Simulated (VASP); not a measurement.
# HfS2 (P-3m1) in VASP: a series of runs

Aim: see how the results for HfS2 move with the level of theory and the settings. Levels: RPBE, optB88-vdW, PBE. Tasks: single point.

Program: VASP 6.6.1. These are calculated values, not measurements. Logs are shortened: lines on timing, memory, paths and dates and some standing lists are left out, and cuts for length are marked.

### Step 1. The structure

Symmetry: P-3m1, No. 164, trigonal system. The conventional cell has a = 3.640 Å, b = 3.640 Å, c = 6.056 Å, α = 90.00°, β = 90.00°, γ = 120.00°. Hf (site symmetry -3m) has 6 S at 2.54 Å as nearest neighbours. S (site symmetry 3m) has 3 Hf at 2.54 Å as nearest neighbours.

The cell is a database's computed one.

### Step 2. Single point, RPBE

INCAR

```
SYSTEM = HfS2
  PREC = Accurate
  ENCUT = 500
  EDIFF = 1E-7
  ISMEAR = 0
  SIGMA = 0.05
  LREAL = .FALSE.
  LASPH = .TRUE.
  NELM = 80
  ALGO = Normal
  ISIF = 2
  LWAVE = .FALSE.
  LCHARG = .FALSE.
  GGA = RP
  NBANDS = 15
```

KPOINTS

```
Automatic mesh
0
G
  8 8 5
  0 0 0
```

POSCAR

```
HfS2
3.6397
    0.999990158530      0.000000000000      0.000000000000
   -0.499995079265      0.866016880814      0.000000000000
    0.000000000000      0.000000000000      1.663753185702
Hf S
1 2
Direct
    0.0000000000      0.0000000000      0.0000000000
    0.3333333333      0.6666666667      0.2360479500
    0.6666666667      0.3333333333      0.7639520500
```

Potentials or basis: VASP PAW PBE potentials, release 64 (Hf, S).

Launch:

```sh
$ cat potpaw_PBE.64/Hf/POTCAR potpaw_PBE.64/S/POTCAR > POTCAR
$ mpirun -np 1 vasp_std > vasp.out
```

OUTCAR:

```text
SYSTEM = HfS2
   PREC = Accurate
   ENCUT = 500
   EDIFF = 1E-7
   ISMEAR = 0
   LREAL = .FALSE.
   LASPH = .TRUE.
   NELM = 80
   ISIF = 2
   GGA = RP

 ion  position               nearest neighbor table
   1  0.000  0.000  0.000-   2 2.54   3 2.54   2 2.54   3 2.54   3 2.54   2 2.54
   2  0.333  0.667  0.236-   1 2.54   1 2.54   1 2.54
   3  0.667  0.333  0.764-   1 2.54   1 2.54   1 2.54

  LATTYP: Found a hexagonal cell.
 ALAT       =     3.6396641800
 C/A-ratio  =     1.6637695596

  Lattice vectors:

 A1 = (   3.6396641800,   0.0000000000,   0.0000000000)
 A2 = (  -1.8198320900,   3.1520416411,   0.0000000000)
 A3 = (   0.0000000000,   0.0000000000,   6.0555624700)

Analysis of symmetry for initial positions (statically):
=====================================================================
 Subroutine PRICEL returns:
 Original cell was already a primitive cell.

 Routine SETGRP: Setting up the symmetry group for a
 hexagonal supercell.

 Subroutine GETGRP returns: Found 12 space group operations
 (whereof 12 operations were pure point group operations)
 out of a pool of 24 trial point group operations.

The static configuration has the point symmetry D_3d.

Analysis of symmetry for dynamics (positions and initial velocities):
=====================================================================
 Subroutine PRICEL returns:
 Original cell was already a primitive cell.

 Routine SETGRP: Setting up the symmetry group for a
 hexagonal supercell.

 Subroutine GETGRP returns: Found 12 space group operations
 (whereof 12 operations were pure point group operations)
 out of a pool of 24 trial point group operations.

The dynamic configuration has the point symmetry D_3d.

 Subroutine INISYM returns: Found 12 space group operations
 (whereof 12 operations are pure point group operations),
 and found     1 'primitive' translations

----------------------------------------------------------------------------------------

                                     Primitive cell

  volume of cell :      69.4717

  direct lattice vectors                    reciprocal lattice vectors
     3.639664180  0.000000000  0.000000000     0.274750623  0.158627346  0.000000000
    -1.819832090  3.152041641  0.000000000     0.000000000  0.317254692  0.000000000
     0.000000000  0.000000000  6.055562470     0.000000000  0.000000000  0.165137426

  length of vectors
     3.639664180  3.639664180  6.055562470     0.317254692  0.317254692  0.165137426

  position of ions in fractional coordinates (direct lattice)
     0.000000000  0.000000000  0.000000000
     0.333333333  0.666666667  0.236047950
     0.666666667  0.333333333  0.763952050

  ion indices of the primitive-cell ions
   primitive index   ion index
                 1           1
                 2           2
                 3           3

----------------------------------------------------------------------------------------

 KPOINTS: Automatic mesh

Automatic generation of k-mesh.
 Grid dimensions read from file:
 generate k-points for:    8    8    5

 Generating k-lattice:

  Cartesian coordinates                     Fractional coordinates (reciprocal lattice)
     0.034343828  0.019828418  0.000000000     0.125000000 -0.000000000  0.000000000
     0.000000000  0.039656836  0.000000000     0.000000000  0.125000000  0.000000000
     0.000000000  0.000000000  0.033027485     0.000000000  0.000000000  0.200000000

  Length of vectors
     0.039656836  0.039656836  0.033027485

  Shift w.r.t. Gamma in fractional coordinates (k-lattice)
     0.000000000  0.000000000  0.000000000

 Subroutine IBZKPT returns following result:
 ===========================================

 Found     40 irreducible k-points:

 Following reciprocal coordinates:
            Coordinates               Weight
  0.000000  0.000000  0.000000      1.000000
  0.125000 -0.000000  0.000000      6.000000
  0.250000 -0.000000  0.000000      6.000000
  0.375000 -0.000000  0.000000      6.000000
  0.500000 -0.000000  0.000000      3.000000
  0.125000  0.125000  0.000000      6.000000
[... 16 lines left out ...]
 -0.125000  0.500000  0.200000     12.000000
  0.250000  0.250000  0.200000     12.000000
 [... further k-points ...]
   k-points           NKPTS =     40   k-points in BZ     NKDIM =     40   number of bands    NBANDS=     15
   number of dos      NEDOS =    301   number of ions     NIONS =      3
   total plane-waves  NPLWV =  37632
   dimension x,y,z NGX =    28 NGY =   28 NGZ =   48
   dimension x,y,z NGXF=    56 NGYF=   56 NGZF=   96
   ions per type =               1   2
   NGX,Y,Z   is equivalent  to a cutoff of  12.79, 12.79, 13.18 a.u.
   NGXF,Y,Z  is equivalent  to a cutoff of  25.58, 25.58, 26.36 a.u.
 SYSTEM =  HfS2
   PREC   = accura    normal or accurate (medium, high low for compatibility)
   ISTART =      0    job   : 0-new  1-cont  2-samecut
   ICHARG =      2    charge: 1-file 2-atom 10-const
[... 70 lines left out ...]
      6       2.9941      2.00000
      7       3.0150      2.00000
      8       3.0150      2.00000
      9       5.1183      0.00000
     10       5.1183      0.00000
     11       5.8032      0.00000
     12       8.6450      0.00000
     13       8.6450      0.00000
     14       8.8355      0.00000
     15       9.0559      0.00000

 k-point     2 :       0.1250   -0.0000    0.0000
  band No.  band energies     occupation
      1      -9.7220      2.00000
      2      -8.3265      2.00000
      3      -1.2169      2.00000
      4       0.1285      2.00000
      5       0.4249      2.00000
      6       2.0217      2.00000
      7       2.6257      2.00000
      8       3.0508      2.00000
      9       5.1196      0.00000
     10       5.6046      0.00000
     11       6.0789      0.00000
     12       8.2014      0.00000
     13       8.6022      0.00000
     14       9.5389      0.00000
     15      10.2041      0.00000

 k-point     3 :       0.2500   -0.0000    0.0000
  band No.  band energies     occupation
      1      -9.2811      2.00000
      2      -8.3757      2.00000
      3      -0.7368      2.00000
      4      -0.1144      2.00000
      5       0.5180      2.00000
      6       0.6033      2.00000
      7       2.0865      2.00000
      8       2.6838      2.00000
      9       4.8063      0.00000
     10       6.3536      0.00000
     11       6.6502      0.00000
     12       8.5758      0.00000
     13       8.7845      0.00000
     14      10.7174      0.00000
     15      11.1584      0.00000

 k-point     4 :       0.3750   -0.0000    0.0000
  band No.  band energies     occupation
      1      -8.8115      2.00000
      2      -8.3813      2.00000
      3      -1.2039      2.00000
      4       0.0583      2.00000
      5       0.3424      2.00000
      6       0.6637      2.00000
      7       1.8536      2.00000
      8       1.8541      2.00000
      9       4.5285      0.00000
     10       6.8970      0.00000
     11       7.1424      0.00000
     12       9.1951      0.00000
     13       9.2590      0.00000
     14      10.5223      0.00000
     15      10.7556      0.00000
[... 307 lines left out ...]
 k-point    22 :       0.3750    0.1250    0.2000
  band No.  band energies     occupation
      1      -8.6077      2.00000
      2      -8.3686      2.00000
      3      -1.3806      2.00000
      4      -0.1309      2.00000
      5       0.6371      2.00000
      6       0.8461      2.00000
      7       1.2460      2.00000
      8       1.6033      2.00000
      9       5.0075      0.00000
     10       6.7832      0.00000
     11       7.1370      0.00000
     12       8.7934      0.00000
     13       9.7630      0.00000
     14      10.5019      0.00000
     15      11.0838      0.00000

 k-point    23 :      -0.1250    0.5000    0.2000
  band No.  band energies     occupation
      1      -8.6615      2.00000
      2      -8.3054      2.00000
      3      -1.4303      2.00000
      4      -0.2194      2.00000
      5       0.5926      2.00000
      6       0.8230      2.00000
      7       1.3003      2.00000
      8       1.8759      2.00000
      9       4.9249      0.00000
     10       6.8437      0.00000
     11       7.1401      0.00000
     12       8.7153      0.00000
     13       9.5664      0.00000
     14      10.5531      0.00000
     15      10.7747      0.00000

 k-point    24 :       0.2500    0.2500    0.2000
  band No.  band energies     occupation
      1      -8.5440      2.00000
      2      -8.4373      2.00000
      3      -0.9307      2.00000
      4      -0.3780      2.00000
      5       0.3003      2.00000
      6       0.8055      2.00000
      7       1.0048      2.00000
      8       1.8378      2.00000
      9       5.6578      0.00000
     10       6.2726      0.00000
     11       7.1134      0.00000
     12       8.4300      0.00000
     13       9.7806      0.00000
     14      10.9902      0.00000
     15      11.4454      0.00000

 [... further k-points ...]

------------------------ aborting loop because EDIFF is reached ----------------------------------------

  FORCE on cell =-STRESS in cart. coord.  units (eV):
  Direction    XX          YY          ZZ          XY          YZ          ZX
  --------------------------------------------------------------------------------------
  -------------------------------------------------------------------------------------
  Total        1.1856134      1.1856134      1.6803777      0.0000000      0.0000000     -0.0000000
  in kB       27.3429865     27.3429865     38.7533936      0.0000000      0.0000000     -0.0000000
  external PRESSURE =      31.1464556 kB  Pullay stress =       0.0000000 kB

 VOLUME and BASIS-vectors are now :
 -----------------------------------------------------------------------------
  energy-cutoff  :      500.00
  volume of cell :       69.47
      direct lattice vectors                 reciprocal lattice vectors
     3.639664180  0.000000000  0.000000000     0.274750623  0.158627346  0.000000000
    -1.819832090  3.152041641  0.000000000     0.000000000  0.317254692  0.000000000
     0.000000000  0.000000000  6.055562470     0.000000000  0.000000000  0.165137426

 POSITION                                       TOTAL-FORCE (eV/Angst)
 -----------------------------------------------------------------------------------
      0.00000      0.00000      0.00000         0.000000      0.000000      0.000000
     -0.00000      2.10136      1.42940        -0.000000      0.000000      0.211724
      1.81983      1.05068      4.62616         0.000000     -0.000000     -0.211724
 -----------------------------------------------------------------------------------
    total drift:                                0.000000     -0.000000     -0.000000

  FREE ENERGIE OF THE ION-ELECTRON SYSTEM (eV)
  ---------------------------------------------------
  free  energy   TOTEN  =       -21.9153089985 eV

  energy  without entropy=      -21.9153089985  energy(sigma->0) =      -21.91530900
```

Run time: 44 s. Hardware: 1 thread of Intel Xeon Platinum 8259CL at 2.50GHz (Skylake/Cascade Lake), shared host; peak memory 0.2 GiB.

What came out:

| Item | Value |
| --- | --- |
| Free energy | -21.9153 eV |
| Pressure | 3.1 GPa |
| Largest force | 0.212 eV/Å |
| Band gap on the k mesh | 1.26 eV, indirect (least direct gap 1.97 eV) |

Forces on the atoms (eV/Å):
```
Hf   0.000  0.000  0.000
S    0.000  0.000  0.212
S    0.000  0.000 -0.212
```

Levels at points of the mesh, in eV from the valence-band top:
| k point | band 6 | band 7 | band 8 | band 9 | band 10 | band 11 |
| --- | --- | --- | --- | --- | --- | --- |
| (0.00, 0.00, 0.00) | -0.06 | -0.04 | -0.04 | 2.07 | 2.07 | 2.75 |
| (0.50, 0.00, 0.00) | -2.35 | -1.71 | -1.22 | 1.38 | 4.09 | 4.12 |

Caveat: the PAW data sets were made with another functional, which shifts forces and pressure a little; spin-orbit coupling is left out, which moves the levels of the heavy elements; an odd mesh through Γ misses points on the zone boundary, where band edges often lie; this functional lacks dispersion, which binds the layers, so the pressure and a relaxed spacing across them are unreliable.

### Step 3. Single point, RPBE

run.py

```python
from ase.calculators.vasp import Vasp
from ase.dft.bandgap import bandgap
from ase.io import read

atoms = read('POSCAR')
calc = Vasp(
    directory='calc',
    xc='rpbe',
    pp='PBE',
    setups='minimal',
    prec='Accurate',
    encut=500,
    ediff=1e-06,
    ismear=0,
    sigma=0.05,
    lreal=False,
    lasph=True,
    nelm=100,
    algo='Normal',
    isif=2,
    lwave=False,
    lcharg=False,
    kpts=[8, 8, 5],
    gamma=True,
    nbands=15,
)
atoms.calc = calc

print('energy (eV):', atoms.get_potential_energy())
print('free energy (eV):', atoms.get_potential_energy(force_consistent=True))
print('forces (eV/A):')
print(atoms.get_forces())
print('stress (eV/A^3, Voigt):', atoms.get_stress())
print('Fermi level (eV):', calc.get_fermi_level())
gap, top, bottom = bandgap(calc)
print('band gap (eV):', gap, 'from (spin, k, band)', top, 'to', bottom)
```

POSCAR

```
HfS2
1.0
    3.6396641800      0.0000000000      0.0000000000
   -1.8198320900      3.1520416411      0.0000000000
    0.0000000000      0.0000000000      6.0555624700
Hf S
1 2
Direct
    0.0000000000      0.0000000000      0.0000000000
    0.3333333333      0.6666666667      0.2360479500
    0.6666666667      0.3333333333      0.7639520500
```

Potentials or basis: VASP PAW PBE potentials, release 64 (Hf, S).

Launch:

```sh
$ python run.py
```

Run time: 40 s. Hardware: 1 thread of Intel Xeon Platinum 8259CL at 2.50GHz (Skylake/Cascade Lake), shared host; peak memory 0.2 GiB.

Results (log left out):

```yaml
Free_energy: -21.9153 eV
Pressure: 3.1 GPa
Largest_force: 0.211 eV/Å
Band_gap_on_the_k_mesh: 1.26 eV, indirect (least direct gap 1.97 eV)
```

Forces in eV/Å, atoms in the order of the input:
```
Hf   0.000  0.000  0.000
S    0.000  0.000  0.211
S    0.000  0.000 -0.211
```

Stress tensor (GPa, compression positive):
```
2.74 0.00 0.00
0.00 2.74 0.00
0.00 0.00 3.88
```

Levels at points of the mesh, in eV from the valence-band top:
| k point | band 5 | band 6 | band 7 | band 8 | band 9 | band 10 | band 11 | band 12 |
| --- | --- | --- | --- | --- | --- | --- | --- | --- |
| (0.00, 0.00, 0.00) | -2.72 | -0.06 | -0.04 | -0.04 | 2.07 | 2.07 | 2.75 | 5.59 |
| (0.50, 0.00, 0.00) | -2.41 | -2.35 | -1.71 | -1.22 | 1.38 | 4.09 | 4.12 | 6.46 |

Caveat: the PAW data sets were made with another functional, which shifts forces and pressure a little; spin-orbit coupling is left out, which moves the levels of the heavy elements; an odd mesh through Γ misses points on the zone boundary, where band edges often lie; this functional lacks dispersion, which binds the layers, so the pressure and a relaxed spacing across them are unreliable.

### Step 4. Single point, optB88-vdW, spin-orbit coupling, no magnetisation

run.py, as its differences from that of step 3:

```diff
@@ -4,11 +4,12 @@
 
-atoms = read('POSCAR')
+atoms = read('HfS2.cif')
 calc = Vasp(
     directory='calc',
-    xc='rpbe',
+    xc='optb88-vdw',
     pp='PBE',
-    setups='minimal',
+    setups='recommended',
+    pp_version='54',
     prec='Accurate',
-    encut=500,
-    ediff=1e-06,
+    encut=520,
+    ediff=1e-07,
     ismear=0,
@@ -17,4 +18,4 @@
     lasph=True,
-    nelm=100,
-    algo='Normal',
+    nelm=80,
+    algo='Fast',
     isif=2,
@@ -22,5 +23,9 @@
     lcharg=False,
-    kpts=[8, 8, 5],
+    lnoncollinear=True,
+    lorbit=11,
+    lsorbit=True,
+    gga_compat=False,
+    lmaxmix=4,
+    kpts=[6, 6, 4],
     gamma=True,
-    nbands=15,
 )
```

HfS2.cif

```cif
data_HfS2
_cell_length_a 3.63966418
_cell_length_b 3.63966418
_cell_length_c 6.05556247
_cell_angle_alpha 90.00000000
_cell_angle_beta 90.00000000
_cell_angle_gamma 120.00000000
_space_group_name_H-M_alt 'P1'
_space_group_name_Hall 'P 1'
_space_group_IT_number 1
loop_
_space_group_symop_operation_xyz
'x,y,z'
loop_
_atom_site_label
_atom_site_type_symbol
_atom_site_symmetry_multiplicity
_atom_site_Wyckoff_symbol
_atom_site_fract_x
_atom_site_fract_y
_atom_site_fract_z
_atom_site_occupancy
Hf1 Hf 1 a 0.0000000000 0.0000000000 0.0000000000 1
S1 S 1 a 0.3333333333 0.6666666667 0.2360479500 1
S2 S 1 a 0.6666666667 0.3333333333 0.7639520500 1
```

Potentials or basis: VASP PAW PBE potentials, release 54 (Hf_pv, S).

Launch:

```sh
$ python run.py
```

Wall time 14 min (1 thread of Intel Xeon Platinum 8259CL at 2.50GHz (Skylake/Cascade Lake), shared host); peak memory 0.79 GiB.

Results (log left out):

```
Free energy                                           : -18.0707 eV
Pressure                                              : 0.9 GPa
Largest force                                         : 0.290 eV/Å
Valence electrons inside the program's atomic spheres : Hf 8.33; S 3.79
```

Forces in eV/Å, atoms in the order of the input:
```
Hf   0.000  0.000  0.000
S    0.000  0.000  0.290
S    0.000  0.000 -0.290
```

Caveat: the PAW data sets were made with another functional, which shifts forces and pressure a little.

### Step 5. Single point, PBE (atoms moved at random, drawn with an rms of 0.05 Å)

run.py, as its differences from that of step 4:

```diff
@@ -7,8 +7,8 @@
     directory='calc',
-    xc='optb88-vdw',
+    xc='pbe',
     pp='PBE',
-    setups='recommended',
+    setups='minimal',
     pp_version='54',
     prec='Accurate',
-    encut=520,
+    encut=500,
     ediff=1e-07,
@@ -18,3 +18,3 @@
     lasph=True,
-    nelm=80,
+    nelm=60,
     algo='Fast',
@@ -23,9 +23,6 @@
     lcharg=False,
-    lnoncollinear=True,
-    lorbit=11,
-    lsorbit=True,
-    gga_compat=False,
-    lmaxmix=4,
-    kpts=[6, 6, 4],
-    gamma=True,
+    isym=1,
+    kspacing=0.5,
+    nbands=15,
+    nelect=16.5,
 )
```

HfS2.cif, as its differences from that of step 4:

```diff
@@ -22,4 +22,4 @@
 _atom_site_occupancy
-Hf1 Hf 1 a 0.0000000000 0.0000000000 0.0000000000 1
-S1 S 1 a 0.3333333333 0.6666666667 0.2360479500 1
-S2 S 1 a 0.6666666667 0.3333333333 0.7639520500 1
+Hf1 Hf 1 a -0.0214490000 -0.0113230000 -0.0017610000 1
+S1 S 1 a 0.3331980000 0.6781370000 0.2396030000 1
+S2 S 1 a 0.6563420000 0.3181660000 0.7586700000 1
```

Potentials or basis: VASP PAW PBE potentials, release 54 (Hf, S).

Launch:

```sh
$ python run.py
```

Wall time 40 s (1 thread of Intel Xeon Platinum 8259CL at 2.50GHz (Skylake/Cascade Lake), shared host); peak memory 0.19 GiB.

These settings aren't checked as converged (typed here: ISYM = 1; KSPACING = 0.5; NELECT = 16.500000): the numbers below hold their error.

Results:

```yaml
Free_energy: -20.6866 eV
Largest_force: 0.399 eV/Å
Band_gap_on_the_k_mesh: none (metal or under the smearing width)
```

Caveat: the cell is charged against a uniform background, so pressure and absolute levels hang on convention.

### Step 6. Comparison with measurements

Step 2. The gap isn't set beside the measured one, since this odd mesh misses points on the zone boundary.

Step 3. The gap isn't set beside the measured one, since this odd mesh misses points on the zone boundary.
